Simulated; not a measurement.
Write the native input for the program that does the following.

- Task: band structure
- Functional: r2SCAN
- Potentials or basis: built-in PAW
- Cutoff: 500 eV (not typed: the program's choice for these potentials)
- k mesh: 3 × 7 × 6
- Occupations: fermi-dirac, width 0.05 eV
- Spin: no spin polarisation
- Path: [["G", "X", "S", "Y", "G", "Z", "U", "R", "T", "Z"], ["Y", "T"], ["U", "X"], ["S", "R"]]
- Points for each segment of the path: 10

The system is GeSe.

```
Se Ge
1.0
    10.79000    0.00000    0.00000
     0.00000    3.82000    0.00000
     0.00000    0.00000    4.38000
Se Ge
4 4
Cartesian
  1.5969 0.9550 2.2031
  6.9919 0.9550 4.3669
  3.7981 2.8650 0.0131
  9.1931 2.8650 2.1769
  9.4844 0.9550 0.4643
  4.0894 0.9550 1.7257
  6.7006 2.8650 2.6543
  1.3056 2.8650 3.9157
```

These files were run (other wordings do the same):

input.yaml

```yaml
crystal:
  lattice:
    - [10.79, 0.0, 0.0]
    - [0.0, 3.82, 0.0]
    - [0.0, 0.0, 4.38]
  atoms:
    - { symbol: Se, position: [0.148, 0.25, 0.503] }
    - { symbol: Se, position: [0.648, 0.25, 0.997] }
    - { symbol: Se, position: [0.352, 0.75, 0.003] }
    - { symbol: Se, position: [0.852, 0.75, 0.497] }
    - { symbol: Ge, position: [0.879, 0.25, 0.106] }
    - { symbol: Ge, position: [0.379, 0.25, 0.394] }
    - { symbol: Ge, position: [0.621, 0.75, 0.606] }
    - { symbol: Ge, position: [0.121, 0.75, 0.894] }
hamiltonian:
  xc: r2scan
  pseudopotentials: { kind: paw }
kpoints:
  mp_grid: { grid: [3, 7, 6] }
  band_path:
    path:
      - [[0.0, 0.0, 0.0], [0.0, 0.5, 0.0], [0.0, 0.5, 0.5], [0.0, 0.0, 0.5], [0.0, 0.0, 0.0], [0.5, 0.0, 0.0], [0.5, 0.5, 0.0], [0.5, 0.5, 0.5], [0.5, 0.0, 0.5], [0.5, 0.0, 0.0]]
      - [[0.0, 0.0, 0.5], [0.5, 0.0, 0.5]]
      - [[0.5, 0.5, 0.0], [0.0, 0.5, 0.0]]
      - [[0.0, 0.5, 0.5], [0.5, 0.5, 0.5]]
    npoints: 10
scf:
  occupations: { method: fermi_dirac, width: 0.05 }
  n_extra_bands: 20
output:
  forces: true
  stress: true
  eigenvalues: true
  fatbands: true
```

Potentials or basis: built-in PAW.

Run with:

```console
$ dft run input.yaml --threads 4 --pin off --max-ram 11264MiB --backend cpu --events-out ev --progress --plain --runs-dir out
```

Results of the run:

```json
{"Pressure": "1.9 GPa", "Largest force": "0.212 eV/Å", "Band gap on the k mesh": "0.85 eV, indirect (least direct gap 0.94 eV)", "Band gap along the path": "0.87 eV, indirect (least direct gap 0.94 eV)"}
```

Caveat: the PAW data sets come from PBE, with cores solved anew for the run's functional, which leaves a small shift of forces and pressure.

Run time: 43 s on 4 threads of Intel(R) Xeon(R) Processor @ 2.70GHz, with other jobs on the host, peak memory 1.6 GiB.
